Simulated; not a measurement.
The system is GdIn3.

```
Gd In
1.0
     4.63934    0.00000    0.00000
     0.00000    4.63934    0.00000
     0.00000    0.00000    4.63934
Gd In
1 3
Direct
  0.00000 0.00000 0.00000
  0.50000 0.50000 0.00000
  0.00000 0.50000 0.50000
  0.50000 0.00000 0.50000
```

The cell comes from a database or a generator and needn't be the stable form of this composition.

* Program: an electronic-structure code
* Task: relaxation of cell and atoms
* Functional: PBE
* Dispersion: D3(BJ)
* Potentials or basis: built-in PAW
* Cutoff: 420 eV (not typed: the program's choice for these potentials)
* k mesh: 6 × 6 × 6
* Occupations: fermi-dirac, width 0.05 eV
* Spin: collinear spin, ferromagnetic start
* Starting moments: [7.0, 0.0, 0.0, 0.0] μB

At the start: volume 24.96 Å³/atom.

Question: How do energy, volume and symmetry change on relaxing?

Answer: It ends after 4 steps and the volume is 24.36 Å³/atom (-2.4 %); space group Pm-3m (No. 221, to 0.05 Å); moment 7.01 μB per cell.

The path:
| step | energy change (eV) | largest force (eV/Å) | volume (Å³) |
| --- | --- | --- | --- |
| 1 | 0.0000 | 0.0000 | 99.85 |
| 2 | -0.0100 | 0.0000 | 96.42 |
| 3 | -0.0116 | 0.0000 | 97.45 |
| 4 | -0.0109 | 0.0000 | 97.45 |

Final structure:
```
CELL_PARAMETERS angstrom
4.60174 0.00000 0.00000
0.00000 4.60174 0.00000
0.00000 0.00000 4.60174
ATOMIC_POSITIONS crystal
Gd 0.00000 0.00000 0.00000
In 0.50000 0.50000 0.00000
In 0.00000 0.50000 0.50000
In 0.50000 0.00000 0.50000
```

Caveat: the plane-wave basis is chosen anew once the cell has moved, so the energies of steps on either side of that aren't comparable; without U or exact exchange the f levels are misplaced, which can shift volumes; pairwise dispersion overbinds metals, which lowers pressure and volume.

The PBE+D3(BJ) cell relaxation behind this (4 atoms in its input) took 18 s of wall time on 2 threads of Arm Neoverse V2, with a peak memory of 0.46 GiB. The command was `dft run input.yaml --threads 2 --pin off --max-ram 5632MiB --backend cpu --events-out ev --progress --plain --runs-dir out`. The host was shared, and the program was a development build.
